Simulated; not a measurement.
BiO:

```xyz
2
Lattice="1.9999 1.1546 3.1223 -1.9999 1.1546 3.1223 0.0000 -2.3093 3.1223" Properties=species:S:1:pos:R:3 pbc="T T T"
Bi    0.0000    0.0000    0.0681
O     0.0000    0.0000    2.5078
```

The cell comes from a database or a generator and needn't be the stable form of this composition.

| Item | Value |
| --- | --- |
| Program | unnamed code |
| Task | relaxation of cell and atoms |
| Functional | revPBE |
| Dispersion | D3(BJ) |
| Potentials or basis | built-in PAW |
| Cutoff | 420 eV (not typed: the program's choice for these potentials) |
| k mesh | 8 × 8 × 8 |
| Occupations | fermi-dirac, width 0.05 eV |
| Spin | no spin polarisation |

At the start: volume 21.63 Å³/atom.

Problem. Where does the relaxation end?

Solution. It ends after 14 steps and the volume is 20.47 Å³/atom (-5.4 %); space group R3m (No. 160, to 0.05 Å).

Step by step:
```
step  energy change (eV)  largest force (eV/Å)  volume (Å³)
   1              0.0000                0.0023        43.26
   2             -0.0051                0.0253        41.71
   3             -0.0068                0.0154        42.33
   4             -0.0073                0.0144        42.32
   5             -0.0092                0.0139        42.06
   6             -0.0110                0.0184        41.65
   7             -0.0115                0.0021        41.55
   8             -0.0123                0.0016        41.28
   9             -0.0126                0.0008        41.19
  10             -0.0127                0.0003        41.13
  11             -0.0124                0.0006        41.13
  12             -0.0131                0.0078        40.81
  13             -0.0131                0.0002        40.94
  14             -0.0128                0.0002        40.94
```

Final structure:
```cif
data_structure
_symmetry_space_group_name_H-M 'P 1'
_symmetry_Int_Tables_number 1
_cell_length_a 3.6711
_cell_length_b 3.6711
_cell_length_c 3.6711
_cell_angle_alpha 68.025
_cell_angle_beta 68.025
_cell_angle_gamma 68.025
_cell_volume 40.94
loop_
_atom_site_label
_atom_site_type_symbol
_atom_site_fract_x
_atom_site_fract_y
_atom_site_fract_z
_atom_site_occupancy
Bi1 Bi 0.99265 0.99265 0.99265 1
O1 O 0.28235 0.28235 0.28235 1
```

Caveat: the plane-wave basis is chosen anew once the cell has moved, so the energies of steps on either side of that aren't comparable; an odd number of electrons without spin polarisation forces a metal; a magnetic or distorted state may lie lower; pairwise dispersion overbinds metals, which lowers pressure and volume; the PAW data sets come from PBE, with cores solved anew for the run's functional, which leaves a small shift of forces and pressure.

The revPBE+D3(BJ) cell relaxation behind this (2 atoms in its input) needed 73 s on 2 threads of Intel Xeon at 2.5 GHz (Skylake/Cascade Lake), with a peak memory of 0.4 GiB. Command: `dft run input.yaml --threads 2 --pin off --max-ram 5632MiB --backend cpu --events-out ev --progress --plain --runs-dir out`. The host was shared, so the time is rough. The program was a development build.
